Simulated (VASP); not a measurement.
Input of a VASP 6.6.1 run:

The input INCAR:

```
PREC     = Accurate       # precision mode
ENCUT    = 300            # plane-wave cutoff, eV
EDIFF    = 1E-7           # SCF threshold, eV
ISMEAR   = 0              # smearing method
SIGMA    = 0.02           # smearing width, eV
LREAL    = F              # projectors in reciprocal space
LASPH    = T              # aspherical terms in the spheres
NELM     = 100            # most SCF steps
ALGO     = Normal         # electronic algorithm
ISIF     = 3              # what is computed and relaxed
LWAVE    = F              # write WAVECAR
LCHARG   = F              # write CHGCAR
GGA      = PS             # functional
IBRION   = 2              # ionic algorithm
NSW      = 90             # ionic steps
EDIFFG   = -0.005         # ionic threshold
```

KPOINTS

```
regular mesh
0
Gamma
  12 12 6
```

The input POSCAR:

```
InP
1.0
    4.1681106500      0.0000000000      0.0000000000
   -2.0840553300      3.6096897100      0.0000000000
    0.0000000000      0.0000000000      6.8399900700
In P
2 2
Direct
    0.6666666700      0.3333333300      0.5001962500
    0.3333333300      0.6666666700      0.0001962500
    0.6666666700      0.3333333300      0.8748047500
    0.3333333300      0.6666666700      0.3748047500
```

Potentials or basis: VASP PAW PBE potentials, release 64 (In_d, P).

The run is started by

```sh
$ cat potpaw_PBE.64/In_d/POTCAR potpaw_PBE.64/P/POTCAR > POTCAR
$ mpirun -np 1 vasp_std > vasp.out
```

Question: Estimate the relaxed cell.

Answer: a = 4.142 Å, b = 4.142 Å, c = 6.798 Å, α = 90.00°, β = 90.00°, γ = 120.00°.

Question: Predict the band gap on the k mesh.

Answer: 0.66 eV, direct.

Question: What does it give for the space group after relaxing (to 0.05 Å)?

Answer: P6_3mc (No. 186).

Question: What does it give for the relaxed volume?

Answer: 25.25 Å³/atom.

Final structure:
```
CELL_PARAMETERS angstrom
4.14183 0.00000 0.00000
-2.07092 3.58693 0.00000
0.00000 0.00000 6.79820
ATOMIC_POSITIONS crystal
In 0.66667 0.33333 0.50017
In 0.33333 0.66667 0.00017
P 0.66667 0.33333 0.87483
P 0.33333 0.66667 0.37483
```

Caveat: the cutoff is under 1.25 times the usual one of these potentials, so pressure, stress and relaxed cells hold a basis-set (Pulay) error; the PAW data sets were made with another functional, which shifts forces and pressure a little; spin-orbit coupling is left out, which moves the levels of the heavy elements. PBEsol gaps usually lie below the measured ones, often by a third to a half.

The PBEsol cell relaxation behind this (4 atoms in its input) needed 64 s of wall time on one MPI rank of Intel Xeon 6975P-C (Granite Rapids). The host was shared with other jobs, which can slow a run.
